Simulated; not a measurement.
VInO$_{4}$: relaxation

Launch command:

```bash
dft run input.yaml --threads 2 --pin off --max-ram 3584MiB --backend cpu --events-out ev --progress --plain --runs-dir out
```

Input:

```yaml
crystal:
  lattice:
    - [2.854085, 4.223926, 0.0]
    - [2.854085, -4.223926, 0.0]
    - [0.0, 0.0, -6.547782]
  atoms:
    - { symbol: In, position: [0.0, 0.0, 0.0] }
    - { symbol: In, position: [0.0, 0.0, 0.5] }
    - { symbol: V, position: [0.3617, 0.6383, 0.75] }
    - { symbol: V, position: [0.6383, 0.3617, 0.25] }
    - { symbol: O, position: [0.7399, 0.7737, 0.75] }
    - { symbol: O, position: [0.2601, 0.2263, 0.25] }
    - { symbol: O, position: [0.7737, 0.7399, 0.25] }
    - { symbol: O, position: [0.2263, 0.2601, 0.75] }
    - { symbol: O, position: [0.7492, 0.2508, 0.0427] }
    - { symbol: O, position: [0.2508, 0.7492, 0.5427] }
    - { symbol: O, position: [0.2508, 0.7492, 0.9573] }
    - { symbol: O, position: [0.7492, 0.2508, 0.4573] }
  symmetry: { tolerance: 0.0003 }
kpoints:
  mp_grid: { grid: [5, 5, 3], shift: [0, 0, 0] }
magnetization:
  spin_polarized: false
scf:
  occupations: { method: fermi_dirac }
  lower_state_search: "off"
hamiltonian:
  pseudopotentials: { kind: paw }
  xc: r2scan
basis:
  ecutwfc: 500
  fft_grid_basis: typed
relax:
  max_steps: 60
  f_tol: 0.03
output:
  forces: true
  stress: true
  eigenvalues: true
  bader: true
  populations: true
  elf: true
  write_potential: true
  volumetric_format: npy
  dos:
    e_range: [-12, 8]
    de: 0.05
    projected: { site_lists: { In: [In], O: [O], V: [V] } }
  write_density: true
checkpoint:
  read: saved_state
```

Origin of the cell: a database entry, scaled a little.

The smearing width isn't typed, so it takes its default of 0.1 eV.

The saved state is a converged single point of the same cell.

Steps:

```tsv
step	ΔF (meV/atom)	max force component (eV/Å)	SCF iterations	step was
1	0.0	0.890	7	accepted
2	-2.3	0.464	5	accepted
3	-3.0	0.031	5	accepted
4	-3.0	0.020	7	accepted
```

Step 1, with forces in eV/Å:

```xyz
12
Lattice="2.854 4.224 0.000 2.854 -4.224 0.000 0.000 0.000 -6.548" Properties=species:S:1:pos:R:3:forces:R:3 pbc="T T T" step=1
In    0.000    0.000    0.000    0.000    0.000    0.000
In    0.000    0.000   -3.274    0.000    0.000    0.000
V     2.854   -1.168   -4.911    0.000    0.890    0.000
V     2.854    1.168   -1.637    0.000   -0.890    0.000
O     4.320   -0.143   -4.911   -0.432   -0.433    0.000
O     1.388    0.143   -1.637    0.432    0.433    0.000
O     4.320    0.143   -1.637   -0.432    0.433    0.000
O     1.388   -0.143   -4.911    0.432   -0.433    0.000
O     2.854    2.105   -0.280    0.000    0.028    0.152
O     2.854   -2.105   -3.553    0.000   -0.028    0.152
O     2.854   -2.105   -6.268    0.000   -0.028   -0.152
O     2.854    2.105   -2.994    0.000    0.028   -0.152
```

Step 2, with forces in eV/Å:

```xyz
12
Lattice="2.854 4.224 0.000 2.854 -4.224 0.000 0.000 0.000 -6.548" Properties=species:S:1:pos:R:3:forces:R:3 pbc="T T T" step=2
In    0.000    0.000    0.000    0.000    0.000    0.000
In    0.000    0.000   -3.274    0.000    0.000    0.000
V     2.854   -1.165   -4.911    0.000    0.464    0.000
V     2.854    1.165   -1.637    0.000   -0.464    0.000
O     4.320   -0.161   -4.911   -0.220   -0.188    0.000
O     1.388    0.161   -1.637    0.220    0.188    0.000
O     4.320    0.161   -1.637   -0.220    0.188    0.000
O     1.388   -0.161   -4.911    0.220   -0.188    0.000
O     2.854    2.102   -0.277    0.000    0.081    0.123
O     2.854   -2.102   -3.551    0.000   -0.081    0.123
O     2.854   -2.102   -6.270    0.000   -0.081   -0.123
O     2.854    2.102   -2.997    0.000    0.081   -0.123
```

Step 3, with forces in eV/Å:

```xyz
12
Lattice="2.854 4.224 0.000 2.854 -4.224 0.000 0.000 0.000 -6.548" Properties=species:S:1:pos:R:3:forces:R:3 pbc="T T T" step=3
In    0.000    0.000    0.000    0.000    0.000    0.000
In    0.000    0.000   -3.274    0.000    0.000    0.000
V     2.854   -1.164   -4.911    0.000   -0.002    0.000
V     2.854    1.164   -1.637    0.000    0.002    0.000
O     4.317   -0.175   -4.911   -0.029   -0.001    0.000
O     1.391    0.175   -1.637    0.029    0.001    0.000
O     4.317    0.175   -1.637   -0.029    0.001    0.000
O     1.391   -0.175   -4.911    0.029   -0.001    0.000
O     2.854    2.104   -0.273    0.000    0.031    0.001
O     2.854   -2.104   -3.547    0.000   -0.031    0.001
O     2.854   -2.104   -6.275    0.000   -0.031   -0.001
O     2.854    2.104   -3.001    0.000    0.031   -0.001
```

Step 4, with forces in eV/Å:

```xyz
12
Lattice="2.854 4.224 0.000 2.854 -4.224 0.000 0.000 0.000 -6.548" Properties=species:S:1:pos:R:3:forces:R:3 pbc="T T T" step=4
In    0.000    0.000    0.000    0.000    0.000    0.000
In    0.000    0.000   -3.274    0.000    0.000    0.000
V     2.854   -1.167   -4.911    0.000    0.010    0.000
V     2.854    1.167   -1.637    0.000   -0.010    0.000
O     4.316   -0.177   -4.911   -0.007    0.008    0.000
O     1.393    0.177   -1.637    0.007   -0.008    0.000
O     4.316    0.177   -1.637   -0.007   -0.008    0.000
O     1.393   -0.177   -4.911    0.007    0.008    0.000
O     2.854    2.107   -0.273    0.000    0.020    0.005
O     2.854   -2.107   -3.547    0.000   -0.020    0.005
O     2.854   -2.107   -6.275    0.000   -0.020   -0.005
O     2.854    2.107   -3.001    0.000    0.020   -0.005
```

| Quantity | Value |
| --- | --- |
| Free energy lowered by | 3.0 meV/atom |
| Final pressure | 2.89 GPa |
| Relaxation steps listed | 4 |

Caveats: the SCF threshold is looser than advised for a stress; the relaxation held the start's symmetry, so the end may be a saddle point.

It ran for 110 s on 2 threads of Arm Neoverse V2, with other jobs on the host, peak memory 0.93 GiB, from a saved density.
